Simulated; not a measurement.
AlAs with oxygen replacing As — gradients around a point defect

Defect: oxygen replacing As, cell charge +1, 54 atoms; a supercell of AlAs (zinc blende type, F-43m) built from an entry of the Crystallography Open Database (COD), with the ions relaxed around the defect (PBE).

Space group F-43m (No. 216); a = 16.9824 Å.

```
site  Wyckoff  site symmetry       x       y       z
 Al1      16e            .3m  0.4260  0.0740  0.4260
 Al3      24g           2.mm  0.7500  0.0842  0.7500
 Al5      48h            ..m  0.7502  0.9167  0.5833
Al14       4d           -43m  0.7500  0.7500  0.7500
Al18      16e            .3m  0.0827  0.5827  0.9173
   O       4a           -43m  0.5000  0.0000  0.5000
As29      48h            ..m  0.6636  0.9998  0.6636
As32      16e            .3m  0.8332  0.8332  0.6668
As36      16e            .3m  0.1662  0.6662  0.8338
As42      24f           2.mm  0.0000  0.6668  0.0000
```

One atom of each set is listed; the run and its k-mesh use a cell of 54 atoms with edges of 12.01, 12.01, 12.01 Å.

Level of theory: DFT, PBE, plane waves and PAW, scalar-relativistic, 420 eV cutoff, Γ-centred 2×2×2 k-points, Fermi–Dirac smearing 0.01 eV, cell charge +1.

V_zz is the principal component of the electric field gradient with the largest magnitude, η = (V_xx − V_yy)/V_zz and C_Q = eQV_zz/h.

Moments used: Q(17O) = -25.58 mb; Q(27Al) = 146.6 mb; Q(75As) = 311.0 mb.

Q: List the sites by distance from the defect with their parameters.

A: The run is not spin-polarised.

| site | atoms alike | distance (Å) | to the next image (Å) | V_zz (10²¹ V/m²) | η | C_Q (MHz) |
| --- | --- | --- | --- | --- | --- | --- |
| O | 1 | 0.00 | 12.01 | 0.00 | – | 0 |
| Al1 | 4 | 2.18 | 10.31 | 3.24 | 0.00 | 11.5 |
| As29 | 12 | 3.93 | 8.08 | 7.21 | 0.05 | 54.2 |
| Al5 | 12 | 4.70 | 8.37 | 0.21 | 0.68 | 0.732 |
| As42 | 6 | 5.66 | 8.95 | -0.18 | 0.79 | -1.34 |
| Al3 | 6 | 6.17 | 6.17 | -0.94 | 0.31 | -3.34 |
| As36 | 4 | 6.93 | 6.93 | -1.06 | 0.00 | -7.97 |
| Al18 | 4 | 7.36 | 7.36 | 0.23 | 0.00 | 0.806 |

The nearest sites are listed, then the nearest (where missing) and the farthest of each element: 8 of 10 sites, with |V_zz| up to 0.69 on the others.

In the pure host every site is cubic and has no gradient, so all of these come from the defect and its images.

The impurity has 4 Al at 2.18 Å.

The defect repeats with the cell of 54 atoms, so it feels its images. Al3, As36 and Al18 lie about as near to a second image as to the first, so V_zz and η there (zeros too) aren't those beside a lone defect. The relaxation keeps the site symmetry -43m of the start, so the impurity can't leave its site; a start off the site could end lower. The gap on the mesh is only 0.18 eV, so the electronic state itself may be unsound. A uniform background compensates the cell's charge. With a gap of 0.2 eV on this mesh, small gradients can still move by 0.1 × 10²¹ V/m² or more as the k-mesh gets denser.

The relaxation (4 steps) took 94 s of wall time (6.1 min of CPU time) and 5.3 GiB at its peak, on 4 threads of Arm Neoverse V2 (aarch64; 8 cores open to the job, memory cap 8.0 GiB, no GPU), a shared host with a load of 0.2 a core.
